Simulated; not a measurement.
# Swapping elements in the structure of K

All numbers below come from an electronic-structure code, DFT PBE+D3(BJ), scalar-relativistic, plane waves, PAW. Settings: 420 eV cutoff, 12×12×4 k-mesh, Gaussian smearing of 0.10 eV, no spin polarisation.

Reference structure (relaxed):

```
K
1.0
     4.61460    0.00000    0.00000
    -2.30730    3.99636    0.00000
     0.00000    0.00000   15.01218
K
4
Direct
  0.00000 0.00000 0.00000
  0.33333 0.66667 0.75000
  0.00000 0.00000 0.50000
  0.66667 0.33333 0.25000
```

Each substitution replaces an element on all its sites; cell and atoms are then relaxed within the symmetry of the start. The crystals needn't be the stable forms of their compositions. Lengths are those of the primitive cell. Mesh and smearing follow each crystal's size and gap, and all runs are without spin polarisation.

Spin-orbit coupling is left out, which matters for the bands and energies of heavy elements.

Q: Give the relaxed structure after K→Rb.

A:
```
Rb
1.0
     4.95760    0.00000    0.00000
    -2.47880    4.29340    0.00000
     0.00000    0.00000   16.10150
Rb
4
Direct
  0.00000 0.00000 0.00000
  0.33333 0.66667 0.75000
  0.00000 0.00000 0.50000
  0.66667 0.33333 0.25000
```
Symmetry: P6_3/mmc, No. 194, hexagonal system. Conventional cell: a = 4.958 Å, b = 4.958 Å, c = 16.101 Å, α = 90.00°, β = 90.00°, γ = 120.00°.

Q: Give the relaxed structure after K→Cu.

A:
```
Cu
1.0
     2.51934    0.00000    0.00000
    -1.25967    2.18182    0.00000
     0.00000    0.00000    8.23353
Cu
4
Direct
  0.00000 0.00000 0.00000
  0.33333 0.66667 0.75000
  0.00000 0.00000 0.50000
  0.66667 0.33333 0.25000
```
It takes space group P6_3/mmc (No. 194, hexagonal). Conventional cell: a = 2.519 Å, b = 2.519 Å, c = 8.234 Å, α = 90.00°, β = 90.00°, γ = 120.00°. Cu (site symmetry -3m) is surrounded by 12 Cu at 2.52 Å. Cu (site symmetry -6m2) is surrounded by 12 Cu at 2.52 Å.

Cost: 5 of the runs behind this (PBE+D3(BJ) cell relaxation; inputs of 4 atoms) took 9.4 to 88 s of wall time each (median 46 s), on one thread of Arm Neoverse V2 or Intel Xeon Platinum 8488C (Sapphire Rapids). Launch command: `dft run input.yaml --threads 1 --pin off --max-ram 2560MiB --backend cpu --events-out ev --progress --plain --runs-dir out`. The hosts were shared, and the program was a development build.
